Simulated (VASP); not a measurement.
Wanted: the native input for a VASP 6.6.1 run.

```
Task                   : band structure
Functional             : PBE
Potentials or basis    : VASP PAW PBE potentials, release 64 (Fe_sv_GW)
Cutoff                 : 600 eV
k mesh                 : 12 × 12 × 7
Occupations            : methfessel-paxton, width 0.1 eV
Spin                   : collinear spin, ferromagnetic start
Starting moments       : [3.0, 3.0] μB
Hubbard terms          : Fe d U = 3.5 eV
Further INCAR settings : ALGO = Normal; EDIFF = 1e-06
```

Crystal: Fe.

```
CELL_PARAMETERS angstrom
2.43416 0.00000 0.00000
-1.21708 2.10804 0.00000
0.00000 0.00000 3.84193
ATOMIC_POSITIONS crystal
Fe 0.65847 0.33127 0.75018
Fe 0.32095 0.68369 0.24209
```

This isn't the form of Fe at room conditions, which is bcc.

The cell isn't the ideal one: atoms moved at random, drawn with an rms of 0.05 Å.

One way to write it, as run:

POSCAR

```
Fe
1.0
    2.4341575853      0.0000000000      0.0000000000
   -1.2170787927      2.1080423057      0.0000000000
    0.0000000000      0.0000000000      3.8419344700
Fe
2
Direct
    0.6584740000      0.3312660000      0.7501810000
    0.3209500000      0.6836870000      0.2420920000
```

INCAR.step1

```
PREC = Accurate
ENCUT = 600
EDIFF = 1E-6
ISMEAR = 1
SIGMA = 0.1
LREAL = False
LASPH = True
NELM = 120
ALGO = Normal
ISIF = 2
LWAVE = False
LCHARG = True
ISPIN = 2
MAGMOM = 3 3
LORBIT = 11
LMAXMIX = 4
LDAU = True
LDAUTYPE = 2
LDAUL = 2
LDAUU = 3.5
LDAUJ = 0
LDAUPRINT = 1
GGA = PE
```

KPOINTS.step1

```
Automatic mesh
0
Gamma
  12 12 7
```

INCAR.step2

```
PREC = Accurate
ENCUT = 600
EDIFF = 1E-6
ISMEAR = 0
SIGMA = 0.05
LREAL = False
LASPH = True
NELM = 120
ALGO = Normal
ISIF = 2
LWAVE = False
LCHARG = False
ISPIN = 2
MAGMOM = 3 3
LORBIT = 11
LMAXMIX = 4
LDAU = True
LDAUTYPE = 2
LDAUL = 2
LDAUU = 3.5
LDAUJ = 0
LDAUPRINT = 1
GGA = PE
ICHARG = 11
```

KPOINTS.step2

```
path GMKGALHA,LM,KH
20
line-mode
reciprocal
 0.0000000000  0.0000000000  0.0000000000  G
 0.5000000000  0.0000000000  0.0000000000  M

 0.5000000000  0.0000000000  0.0000000000  M
 0.3333333333  0.3333333333  0.0000000000  K

 0.3333333333  0.3333333333  0.0000000000  K
 0.0000000000  0.0000000000  0.0000000000  G

 0.0000000000  0.0000000000  0.0000000000  G
 0.0000000000  0.0000000000  0.5000000000  A

 0.0000000000  0.0000000000  0.5000000000  A
 0.5000000000  0.0000000000  0.5000000000  L

 0.5000000000  0.0000000000  0.5000000000  L
 0.3333333333  0.3333333333  0.5000000000  H

 0.3333333333  0.3333333333  0.5000000000  H
 0.0000000000  0.0000000000  0.5000000000  A

 0.5000000000  0.0000000000  0.5000000000  L
 0.5000000000  0.0000000000  0.0000000000  M

 0.3333333333  0.3333333333  0.0000000000  K
 0.3333333333  0.3333333333  0.5000000000  H
```

Potentials or basis: VASP PAW PBE potentials, release 64 (Fe_sv_GW).

The run is started by

```bash
$ cat potpaw_PBE.64/Fe_sv_GW/POTCAR > POTCAR
$ cp INCAR.step1 INCAR
$ cp KPOINTS.step1 KPOINTS
$ mpirun -np 1 vasp_std > vasp.out
$ cp INCAR.step2 INCAR
$ cp KPOINTS.step2 KPOINTS
$ mpirun -np 1 vasp_std > vasp.out
```

It gave:

| Quantity | Value |
| --- | --- |
| Band gap along the path | none (metal or under the smearing width) |
| Net moment | 5.51 μB per cell |

Caveat: the log is that of the step along the path at fixed density, whose energy, stress, charges and moments have no meaning; the cell as given lies far from equilibrium; the U is typed as a test and isn't derived for this compound.

Wall time 21 min on 1 thread of Intel(R) Xeon(R) Platinum 8259CL CPU @ 2.50GHz (Skylake/Cascade Lake), with other jobs on the host, peak memory 0.55 GiB.
